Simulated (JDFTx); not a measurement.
Runs of JDFTx 1.7.0 (patched build) on AlBW. Symmetry: Cmcm, No. 63, orthorhombic system. The conventional cell has a = 3.206 Å, b = 13.917 Å, c = 3.104 Å, α = 90.00°, β = 90.00°, γ = 90.00°. W (site symmetry m2m) is surrounded by 6 B at 2.36 Å and 4 Al at 2.70 Å. Al (site symmetry m2m) is surrounded by 1 B at 2.30 Å and 4 Al at 2.63 Å. B (site symmetry m2m) is surrounded by 2 B at 1.83 Å. The cell comes from a database or a generator and needn't be the stable form of this composition.

| level | U | gap on the mesh (eV) | pressure (GPa) | largest force (eV/Å) |
| --- | --- | --- | --- | --- |
| PBE+U | W d U = 6 eV | none | (c) | 0.39 |
| PBE | - | none | 3.9 | (b) |
| PBE+U | W d U = 8 eV | none | -9.4 | 0.49 |
| PBE+U | W d U = 3 eV | none | -1.2 | 0.48 |
| PBE+U | W d U = 2 eV | none | 0.5 | 0.48 |
| PBE+U | W d U = 4 eV | none | (a) | 0.46 |
| PBE+U | W d U = 1 eV | none | 2.2 | 0.46 |

Alike in all rows: task single point; potentials or basis PseudoDojo-SR-PBE-0.5-standard with smoothed tails; no spin polarisation; cell as given; k mesh 4 × 4 × 4; cutoff (eV) 1034; smearing fermi-dirac 0.05 eV; the mesh is coarse, so values aren't converged.

Q: Fill in the values left out.

A: (a) -2.9; (b) 0.42; (c) -6.1.

Caveats: all runs use coarse meshes; the empty levels aren't tightly converged; U without spin polarisation on a metal has little footing (some runs); the U is typed as a test and isn't derived for this compound (some runs).

A k mesh can miss the band edges, and the runs leave out spin-orbit coupling on W.

A gap of «none» marks a metal or a gap under the smearing width.

Wall time of the runs with 6 atoms in the input: PBE single point, 7.4 min; PBE+U single point (6 runs), 7.5 to 8.1 min each. They ran on one thread of Arm Neoverse V1. Launch command: `jdftx -c 1 -i AlBW.in -o AlBW.out`. The times give a sense of scale, and aren't a controlled comparison. The hosts were shared with other jobs, which can slow a run.
